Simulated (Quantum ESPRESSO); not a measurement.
# TbC2 under changes of volume

One of the cells (13.992 Å³/atom); the others are scaled copies at fixed shape and fractional positions:

```
Tb C
1.0
    -1.83900    1.83900    3.10300
     1.83900   -1.83900    3.10300
     1.83900    1.83900   -3.10300
Tb C
1 2
Direct
  0.00000 0.00000 0.00000
  0.60400 0.60400 0.00000
  0.39600 0.39600 0.00000
```

- Program: Quantum ESPRESSO 7.5
- Functional: PBE
- Potentials or basis: SSSP 1.3 efficiency PBE
- Cutoff: 748 eV
- Density cutoff: 5987 eV
- k mesh: 10 × 10 × 10
- Occupations: fermi-dirac, width 0.05 eV
- Spin: collinear spin, ferromagnetic start
- Starting moments: [6.0, 0.0, 0.0] μB

| volume (Å³/atom) | energy over the lowest point (meV/atom) | pressure (GPa) | moment (μB per cell) | largest force (eV/Å) |
| --- | --- | --- | --- | --- |
| 13.153 | 34.19 | 11.2 | 5.74 | 2.275 |
| 13.432 | 17.46 | 7.8 | 5.73 | 1.690 |
| 13.712 | 6.55 | 4.5 | 5.73 | 1.141 |
| 13.992 | ? | ? | ? | ? |
| 14.272 | 0.00 | -1.0 | 5.72 | 0.140 |
| 14.552 | 3.41 | -3.3 | 5.71 | 0.317 |
| 14.832 | 10.74 | -5.4 | 5.70 | 0.747 |

Problem. What does the run at 13.992 Å³/atom give?

Solution. Energy over the lowest point 0.89 meV/atom; pressure 1.7 GPa; moment 5.72 μB per cell; largest force 0.625 eV/Å.

Worked out: A Birch-Murnaghan fit of order 3 (a polynomial in V^(-2/3)) to the other rows has its minimum at 14.19 Å³/atom with B0 = V·E''(V) = 129 GPa and B' = 4.1 at fixed shape and positions, which overstates the stiffness. It gives 0.88 meV/atom at 13.992 Å³/atom, against the run's 0.89, and -dE/dV = 1.8 GPa, against 1.7. A straight line through the other rows of the moment, of slope -0.0217 μB per Å³/atom, gives 5.72 μB, against the run's 5.72.

Energies are extrapolated to zero smearing.

Caveats: the magnetic or orbital state may not be the lowest; without U or exact exchange the f levels are misplaced, which can close gaps and shift moments and volumes; forces of over 1 eV/Å show positions far from the minimum, so gaps and moduli don't describe the material at rest (some runs).

Run times: 7 timed runs behind this (PBE single point; inputs of 3 atoms) took 2.1 to 3.2 min of wall time each (median 2.9 min), on 2 MPI ranks of Intel Xeon Platinum 8375C (Ice Lake). Launch command: `OMP_NUM_THREADS=1 mpirun -n 2 pw.x -nk 2 -in pw.in > pw.out`. The hosts were shared with other jobs, which can slow a run.
